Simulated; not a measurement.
**HgPt: what changed settings do**

All trials start from this input:

```yaml
crystal:
  lattice:
    - [2.971, 0.0, 0.0]
    - [0.0, 2.971, 0.0]
    - [0.0, 0.0, 3.825]
  atoms:
    - { symbol: Hg, position: [0.0, 0.0, 0.0] }
    - { symbol: Pt, position: [0.5, 0.5, 0.5] }
basis:
  ecutwfc: 420
kpoints:
  mp_grid: { grid: [6, 6, 4] }
hamiltonian:
  xc: pbe
scf:
  occupations: { method: gaussian, width: 0.1 }
output:
  forces: true
  stress: true
  eigenvalues: true
```

Command:

```bash
dft run input.yaml --threads 1 --pin off --max-ram 1331MiB --backend cpu --events-out ev --progress --plain --runs-dir out
```

The run converges in 6 SCF iterations on 30 irreducible k-points: pressure 11.90 GPa, no gap. Time: 2.2 s on 1 thread of Intel(R) Xeon(R) Platinum 8259CL CPU @ 2.50GHz (Skylake/Cascade Lake), on a shared host, peak memory 0.35 GiB.

Settings here are deliberately varied, not converged. Each trial's input is given as a difference from the reference's; energies are extrapolated to zero smearing where there is one, and pressure is positive in compression. Charged cells sit in a uniform background, and their pressures hang on that convention.

Question: Trial 1:

```diff
 crystal:
   atoms:
-    - { symbol: Pt, position: [0.5, 0.5, 0.5] }
+    - { symbol: Pt, position: [0.5, 0.5, 0.5], spin: 0.1 }
 scf:
+  lower_state_search: "off"
 output:
+  populations: true
+magnetization:
+  spin_polarized: true
```

What happens?

Answer: The run converges in 15 SCF iterations on 30 irreducible k-points: the reference's energy to 0.01 meV per atom, pressure 11.90 GPa, no gap, cell moment 0.00 μB. It took 6.1 s. It warns that the starting moments were lost.

Question: Trial 2:

```diff
 hamiltonian:
-  xc: pbe
+  xc: pw92
+  hubbard:
+    sites: [{ species: Pt, l: d, u: 5.4, j: 0.4 }]
+    projectors: atomic
 scf:
+  convergence: { dr2_threshold: "1e-11 eV" }
```

What does the program give?

Answer: The run converges in 9 SCF iterations on 30 irreducible k-points: pressure -2.54 GPa, no gap. It took 3.7 s. It warns that the count of filled bands differs between k-points. Under a U the state reached may not be the lowest.

Question: Trial 3:

```diff
 kpoints:
-  mp_grid: { grid: [6, 6, 4] }
+  mp_grid: { grid: [5, 3, 1] }
 hamiltonian:
+  hubbard:
+    sites: [{ species: Hg, l: d, u: 4.3, j: 0.32 }]
+    projectors: ortho-atomic
```

What happens?

Answer: The run converges in 7 SCF iterations on 6 irreducible k-points: pressure 11.14 GPa, gap on the sampled k-points 1.84 eV (the reference is a metal, so it comes from the sampling or the changed settings). It took 1 s. It warns that the mesh lowers the symmetry.

Question: Trial 4:

```diff
 basis:
-  ecutwfc: 420
+  ecutwfc: "16 Ry"
 hamiltonian:
-  xc: pbe
+  xc: tpss
 scf:
-  occupations: { method: gaussian, width: 0.1 }
+  occupations: { method: tetrahedron }
+  n_extra_bands: 8
+  max_iter: 100
+relax:
+  adjacent_minimum: "off"
+  constraints: [{ sites: [0, 1] }]
```

What happens?

Answer: The program refuses the input:

```text
Error: YAML parse error: error: line 14 column 7: hamiltonian.xc: unknown variant `tpss`, expected one of `lda`, `lda-pw`, `pw92`, `pbe`, `pbesol`, `rpbe`, `revpbe`, `blyp`, `pbe0`, `revpbe0`, `b3lyp`, `b3lyp5`, `hse06`, `wpbeh`, `hiss`, `lc_wpbe`, `cam_b3lyp`, `hf`, `r2scan` …
```

Next try, with these keys changed back:

```diff
 hamiltonian:
-  xc: tpss
+  xc: pbe
```

The program refuses the input:

```text
Error: invalid value for `relax.constraints`: every degree of freedom is frozen — there is nothing to relax (a `cell:` block would make this a fixed-fractional-coordinate cell relaxation)
```

Next try, with these keys changed back:

```diff
-relax:
-  adjacent_minimum: "off"
-  constraints: [{ sites: [0, 1] }]
```

The run converges in 8 SCF iterations on 30 irreducible k-points: energy 5.46 eV per atom above the reference, pressure 24.47 GPa (unreliable at so low a cutoff), no gap. It took 1.4 s. It warns that the printed bands weren't solved further after the SCF; that the cutoff lies under the recommended one, 420 eV for these potentials; that forces and stress under tetrahedra may miss the energy's slope.

Question: Trial 5:

```diff
 basis:
+  ecutrho_ratio: 10
 kpoints:
-  mp_grid: { grid: [6, 6, 4] }
+  mp_grid: { grid: [2, 2, 1], shift: [0.56, 0.63, 0.68] }
 hamiltonian:
+  hubbard:
+    sites: [{ species: Fe, l: d, u_eff: 4.0 }]
+    projectors: ortho-atomic
+  dispersion: d4
 scf:
+  eigensolver: { real_solve: false }
+  max_iter: 87
+phonons:
+  method: fd
```

What does the program give?

Answer: The program refuses the input:

```text
Error: invalid value for `phonons.supercell`: required by the finite-displacement method on a deck with neither qmesh nor qpoints — the diagonal repeat sets the real-space truncation of the force constants; set supercell: [n1, n2, n3], or qmesh: [n1, n2 …
```

Next try, with these keys changed back:

```diff
-phonons:
-  method: fd
```

The program refuses the input:

```text
Error: inconsistent input (hamiltonian.hubbard.sites[].species, crystal.atoms): hamiltonian.hubbard: Fe is not a species of this cell
```

Next try, with these keys changed back:

```diff
 hamiltonian:
-  hubbard:
-    sites: [{ species: Fe, l: d, u_eff: 4.0 }]
-    projectors: ortho-atomic
```

The run converges in 6 SCF iterations on 4 irreducible k-points: pressure -0.66 GPa, gap on the sampled k-points 1.59 eV (the reference is a metal, so it comes from the sampling or the changed settings). It took 1.8 s. It warns that the mesh lowers the symmetry.

Question: Trial 6:

```diff
+total_charge: 0.25
 kpoints:
-  mp_grid: { grid: [6, 6, 4] }
+  mp_grid: { kspacing: 0.79 }
 scf:
-  occupations: { method: gaussian, width: 0.1 }
+  occupations: { method: tetrahedron }
```

What does the program give?

Answer: The run converges in 7 SCF iterations on 6 irreducible k-points: pressure 10.52 GPa (with the neutralising background of the charged cell), no gap. It took 1.4 s. It warns that the printed bands weren't solved further after the SCF; that forces and stress under tetrahedra may miss the energy's slope.

Question: Trial 7:

```diff
 basis:
-  ecutwfc: 420
+  ecutwfc: 240
 scf:
+  mixing: { beta: 0.035, ndim: 6, preconditioner: local_kerker }
+  initial_density: { chi_scale: 0, normalization: atom }
+  max_iter: 52
```

What does the program give?

Answer: The run converges in 8 SCF iterations on 30 irreducible k-points: energy 2.18 eV per atom above the reference, pressure 20.37 GPa (unreliable at so low a cutoff), no gap. It took 1.3 s. It warns that the cutoff lies under the recommended one, 420 eV for these potentials.

Question: Trial 8 (atoms moved):

```diff
 crystal:
   atoms:
-    - { symbol: Hg, position: [0.0, 0.0, 0.0] }
-    - { symbol: Pt, position: [0.5, 0.5, 0.5] }
+    - { symbol: Hg, position: [-0.0073044981, -0.0473228826, 0.0229199647] }
+    - { symbol: Pt, position: [0.6217057595, 0.4957106795, 0.5876074785] }
 basis:
-  ecutwfc: 420
+  ecutwfc: "19 Ha"
```

What does the program give?

Answer: The run converges in 6 SCF iterations on 76 irreducible k-points: energy 436 meV per atom above the reference, pressure 29.14 GPa, largest force 4.950 eV/Å, no gap. It took 6.4 s.